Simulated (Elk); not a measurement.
**LiBr under changes of volume**

One of the cells (20.812 Å³/atom); the others are scaled copies at fixed shape and fractional positions:

```
CELL_PARAMETERS angstrom
0.00000 2.75065 2.75065
2.75065 0.00000 2.75065
2.75065 2.75065 0.00000
ATOMIC_POSITIONS crystal
Br 0.50000 0.50000 0.50000
Li 0.00000 0.00000 0.00000
```

| Quantity | Value |
| --- | --- |
| Program | Elk 11.2.3 (patched build) |
| Functional | LDA |
| Potentials or basis | APW+lo converged |
| rgkmax | 10 |
| k mesh | 8 × 8 × 8 |
| Occupations | fermi-dirac, width 0.05 eV |
| Spin | no spin polarisation |

```tsv
volume (Å³/atom)	energy over the lowest point (meV/atom)	gap on the mesh (eV)
19.563	0.00	4.93
19.979	4.18	4.83
20.395	9.69	4.73
20.812	16.38	4.64
21.228	24.13	4.56
21.644	?	?
22.060	42.30	4.40
```

What does the run at 21.644 Å³/atom give?

Energy over the lowest point 32.80 meV/atom; gap on the mesh 4.48 eV.

Worked out: A Birch-Murnaghan fit of order 3 (a polynomial in V^(-2/3)) to the other rows has no minimum within the range. It gives 32.80 meV/atom at 21.644 Å³/atom, against the run's 32.80. A straight line through the other rows of the gap, of slope -4.41 eV per unit of ln V (its deformation potential), gives 4.48 eV, against the run's 4.48.

Energies are extrapolated to zero smearing.

Spin-orbit coupling on Br is left out.

Run times: 7 timed runs behind this (LDA equation of state; inputs of 2 atoms) needed 20 to 24 s of wall time each (median 22 s), on 4 threads of AMD EPYC 7R43 (Zen 3). Launch command: `OMP_NUM_THREADS=4 elk`. The hosts were shared with other jobs.
